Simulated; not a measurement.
# MgB2: the effect of functional

The system is MgB2.

```
Mg B
1.0
     3.14551    0.00000    0.00000
    -1.57275    2.72409    0.00000
     0.00000    0.00000    3.59210
Mg B
1 2
Direct
  0.00000 0.00000 0.00000
  0.66667 0.33333 0.50000
  0.33333 0.66667 0.50000
```

The cell isn't the ideal one: volume scaled by 1.06.

Alike in all runs:

```yaml
Program: an electronic-structure code
Task: single point
Potentials_or_basis: all-electron LAPW, scalar-relativistic
Basis_error_allowed: 0.002 eV/atom
k_mesh: 10 × 10 × 8
Occupations: fermi-dirac, width 0.05 eV
Spin: no spin polarisation
```

```tsv
functional	cutoff	pressure (GPa)
LDA	261 eV (chosen from the basis error)	?
PBEsol	258 eV (chosen from the basis error)	-10.6
r2SCAN	258 eV (chosen from the basis error)	-10.0
```

Task: What does the run with functional LDA give?

Result: Pressure -14.6 GPa.

Timing: 3 timed runs behind this (inputs of 3 atoms) took 3.1 to 3.6 s of wall time each, on 2 threads of Arm Neoverse V2. The hosts were shared with other jobs. The program was a development build.
